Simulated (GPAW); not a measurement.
TiBr2:

```
Br Ti
1.0
     3.62900    0.00000    0.00000
    -1.81450    3.14281    0.00000
     0.00000    0.00000    6.49200
Br Ti
2 1
Direct
  0.66667 0.33333 0.75000
  0.33333 0.66667 0.25000
  0.00000 0.00000 0.00000
```

Base run:

- Program: GPAW 26.7.0
- Functional: PBEsol
- Potentials or basis: PAW data sets generated in the run's folder for this functional
- Cutoff: 450 eV
- Basis: pw
- k mesh: 7 × 7 × 4
- Occupations: fermi-dirac, width 0.05 eV
- Spin: no spin polarisation

Its results: band gap on the k mesh none (metal or under the smearing width); pressure -4.1 GPa; largest force 0.300 eV/Å.

**Question.** The run is repeated on the same cell with these changes: functional from PBEsol to LDA; potentials or basis from PAW data sets generated in the run's folder for this functional to the program's PAW data sets (release 1.2.1) made for this functional. What comes out?

**Answer.** Band gap on the k mesh none (metal or under the smearing width); pressure -6.2 GPa; largest force 0.463 eV/Å.

Caveats: the cutoff is short for stress and forces, so pressures can be off by a GPa or more; the cell's inner coordinates are idealised or old, which leaves forces on the atoms; semilocal functionals often make such compounds metallic where correlation or magnetic order opens a gap, which also shifts bond lengths; this functional lacks dispersion, which binds the layers, so the pressure and a relaxed spacing across them are unreliable (some runs).

Not every run made on this cell is shown here.

Wall-clock times with 3 atoms in the input: LDA single point, 18 s on one thread of Arm Neoverse V1; PBEsol single point, 34 s on one thread of Arm Neoverse N1. This isn't a like-for-like benchmark. The hosts were shared with other jobs.
